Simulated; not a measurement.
**How much do the gradients of LiInSi2O6 depend on the method?**

Cell: a Materials Project structure (computed, not necessarily an observed phase), atoms as given.

```
Li In Si O
1.0
     4.98384   -4.60959    0.00000
     4.98384    4.60959    0.00000
    -1.94147    0.00000    5.09446
Li In Si O
2 2 4 12
Direct
  0.24259 0.75741 0.25000
  0.75741 0.24259 0.75000
  0.89020 0.10980 0.25000
  0.10980 0.89020 0.75000
  0.38555 0.21651 0.28075
  0.61445 0.78349 0.71925
  0.21651 0.38555 0.78075
  0.78349 0.61445 0.21926
  0.66555 0.63113 0.45299
  0.63113 0.66555 0.95299
  0.33445 0.36887 0.54701
  0.36887 0.33445 0.04701
  0.03888 0.20565 0.66399
  0.38474 0.86799 0.63121
  0.96112 0.79435 0.33601
  0.20565 0.03888 0.16399
  0.79435 0.96112 0.83601
  0.61526 0.13201 0.36879
  0.86799 0.38474 0.13121
  0.13201 0.61526 0.86879
```

Atoms are numbered from 1 in the order listed; like atoms form one site, named after its first atom.

First run. All values are calculated (DFT, PBE, plane waves and PAW, scalar-relativistic, 420 eV cutoff, Γ-centred 4×4×5 k-points, Fermi–Dirac smearing 0.02 eV), not measured.

```csv
site,atom,V_zz (10²¹ V/m²),η
Li,1,-0.24,0.14
In,3,-3.25,0.47
Si,5,-2.61,0.61
O9,9,9.66,0.09
O13,13,-5.80,0.80
O14,14,7.66,0.30
```

Second run. The same atoms and settings, except that the functional is r2SCAN and the cutoff is 500 eV.

Problem. What does the second run give?

Solution. 

```json
{"site": "Li", "atom": "1", "V_zz": "-0.24", "η": "0.13", "change of V_zz": "0.00"}
{"site": "In", "atom": "3", "V_zz": "-3.30", "η": "0.45", "change of V_zz": "-0.05"}
{"site": "Si", "atom": "5", "V_zz": "-2.62", "η": "0.61", "change of V_zz": "-0.01"}
{"site": "O9", "atom": "9", "V_zz": "9.58", "η": "0.09", "change of V_zz": "-0.08"}
{"site": "O13", "atom": "13", "V_zz": "-5.68", "η": "0.81", "change of V_zz": "+0.12"}
{"site": "O14", "atom": "14", "V_zz": "7.42", "η": "0.29", "change of V_zz": "-0.24"}
```

The largest change of V_zz is on O14, from 7.66 to 7.42. In per cent, |V_zz| changes by +2 on In, 0 on Si, -3 to -1 on O (all sites that start above 0.5).

Without spin–orbit coupling (the program notes it for In) the gradients can shift by some per cent, and by up to a factor of two, as the program warns. With these PAW files V_zz is typically within 2 to 3 % of all-electron values, but misses above 10 % occur on Li.
For the second run: At this cell the r2SCAN pressure is -6 GPa, so with r2SCAN the cell would shrink if it were relaxed. The entry's cell may itself be off. The largest force is 0.3 eV/Å, so the atoms aren't at the calculated equilibrium and relaxing them would move these values.

Cost: of two timed runs behind this (inputs of 20 atoms), the shorter took 61 s of wall time and the longer 1.8 min, on one thread of Arm Neoverse V1. Launch command: `dft run input.yaml --threads 1 --pin off --max-ram 2560MiB --backend cpu --events-out ev --progress --plain --runs-dir out`. The hosts were shared, so the times are rough. The program was a development build.
